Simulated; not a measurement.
Geometry optimisation: input, command and trajectory.

```yaml
crystal:
  lattice:
    - [3.2475629886, 0.0, 0.0]
    - [0.0, 3.2475629886, 0.0]
    - [0.0, 0.0, 3.2475629886]
  atoms:
    - { symbol: Sc, position: [0.5, 0.5, 0.5] }
    - { symbol: Ru, position: [0.0, 0.0, 0.0] }
basis:
  ecutwfc: 500
kpoints:
  mp_grid: { grid: [14, 14, 14] }
hamiltonian:
  xc: r2scan
scf:
  occupations: { method: gaussian, width: 0.1 }
output:
  forces: true
  stress: true
  eigenvalues: true
relax:
  adjacent_minimum: "off"
  f_tol: 0.01
  max_steps: 60
  cell: { stress_tol: 0.1 }
```

```bash
dft run input.yaml --threads 1 --pin off --max-ram 2560MiB --backend cpu --events-out ev --progress --plain --runs-dir out
```

These are results of DFT r2SCAN, scalar-relativistic, plane waves, PAW, not measurements.

Of 5 frames 5 are shown, positions in Å and forces in eV/Å; the SCF threshold varies from step to step. Steps run on the plane waves of an earlier cell, with a Pulay correction in the pressure. The basis is chosen afresh for the last frame, the zero of the energies, and at times for earlier ones too; energy and pressure can step there, also at an unchanged geometry. Where two frames share a geometry here, they differ by under 2 meV/atom and 0.3 GPa. The mark taken_back stands on steps that the optimiser undid.

```xyz
2
Lattice="3.2476 0.0000 0.0000 0.0000 3.2476 0.0000 0.0000 0.0000 3.2476" Properties=species:S:1:pos:R:3:forces:R:3 pbc="T T T" step=1 free_energy_over_end_meV_per_atom=18.80 pressure_GPa=-6.85
Sc    1.6238    1.6238    1.6238    0.0000    0.0000    0.0000
Ru    0.0000    0.0000    0.0000    0.0000    0.0000    0.0000
2
Lattice="3.1182 0.0000 0.0000 0.0000 3.1182 0.0000 0.0000 0.0000 3.1182" Properties=species:S:1:pos:R:3:forces:R:3 pbc="T T T" step=2 free_energy_over_end_meV_per_atom=40.00 pressure_GPa=12.55 taken_back
Sc    1.5591    1.5591    1.5591    0.0000    0.0000    0.0000
Ru    0.0000    0.0000    0.0000    0.0000    0.0000    0.0000
2
Lattice="3.1994 0.0000 0.0000 0.0000 3.1994 0.0000 0.0000 0.0000 3.1994" Properties=species:S:1:pos:R:3:forces:R:3 pbc="T T T" step=3 free_energy_over_end_meV_per_atom=-0.29 pressure_GPa=-0.82
Sc    1.5997    1.5997    1.5997    0.0000    0.0000    0.0000
Ru    0.0000    0.0000    0.0000    0.0000    0.0000    0.0000
2
Lattice="3.1937 0.0000 0.0000 0.0000 3.1937 0.0000 0.0000 0.0000 3.1937" Properties=species:S:1:pos:R:3:forces:R:3 pbc="T T T" step=4 free_energy_over_end_meV_per_atom=-0.59 pressure_GPa=-0.01
Sc    1.5969    1.5969    1.5969    0.0000    0.0000    0.0000
Ru    0.0000    0.0000    0.0000    0.0000    0.0000    0.0000
2
Lattice="3.1937 0.0000 0.0000 0.0000 3.1937 0.0000 0.0000 0.0000 3.1937" Properties=species:S:1:pos:R:3:forces:R:3 pbc="T T T" step=5 free_energy_over_end_meV_per_atom=0.00 pressure_GPa=-0.04
Sc    1.5969    1.5969    1.5969    0.0000    0.0000    0.0000
Ru    0.0000    0.0000    0.0000    0.0000    0.0000    0.0000
```

The run took 46 s on 1 thread of Arm Neoverse V1 (shared host), peak memory 0.45 GiB.